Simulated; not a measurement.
Wanted: the native input for a run.

- Task: band structure
- Functional: LDA
- Potentials or basis: all-electron LAPW, scalar-relativistic
- Cutoff: 253 eV (chosen from the basis error)
- Basis error allowed: 0.001 eV/atom
- k mesh: 9 × 9 × 7
- Occupations: fermi-dirac, width 0.05 eV
- Spin: no spin polarisation

Crystal: TiPd.

```
CELL_PARAMETERS angstrom
2.81471 0.00000 0.00000
0.00000 2.81471 0.00000
0.00000 0.00000 3.86576
ATOMIC_POSITIONS crystal
Pd 0.50000 0.50000 0.50000
Ti 0.00000 0.00000 0.00000
```

The cell comes from a database or a generator and needn't be the stable form of this composition.

One way to write it, as run:

input.yaml

```yaml
crystal:
  lattice:
    - [2.81470904, 0.0, 0.0]
    - [0.0, 2.81470904, 0.0]
    - [0.0, 0.0, 3.86576424]
  atoms:
    - { symbol: Pd, position: [0.5, 0.5, 0.5] }
    - { symbol: Ti, position: [0.0, 0.0, 0.0] }
kpoints:
  mp_grid: { grid: [9, 9, 7] }
  band_path:
    path:
      - [0.0, 0.0, 0.0]
      - [0.0, 0.5, 0.0]
      - [0.5, 0.5, 0.0]
      - [0.0, 0.0, 0.0]
      - [0.0, 0.0, 0.5]
      - [0.0, 0.5, 0.5]
      - [0.5, 0.5, 0.5]
      - [0.0, 0.0, 0.5]
    npoints: 8
scf:
  occupations: { method: fermi_dirac, width: 0.05 }
hamiltonian:
  xc: lda
  pseudopotentials: { kind: all_electron, lapw: { basis_error: 0.001 } }
output:
  forces: true
  stress: true
  eigenvalues: true
```

Potentials or basis: all-electron LAPW, scalar-relativistic.

Launch:

```sh
$ dft run input.yaml --threads 1 --pin off --max-ram 3072MiB --backend cpu --events-out ev --progress --plain --runs-dir out
```

Results of the run:

The pressure is -9.1 GPa. The band gap along the path is none (metal or under the smearing width).

It took 20 s on 1 thread of Arm Neoverse V2 (shared host), peak memory 0.35 GiB.
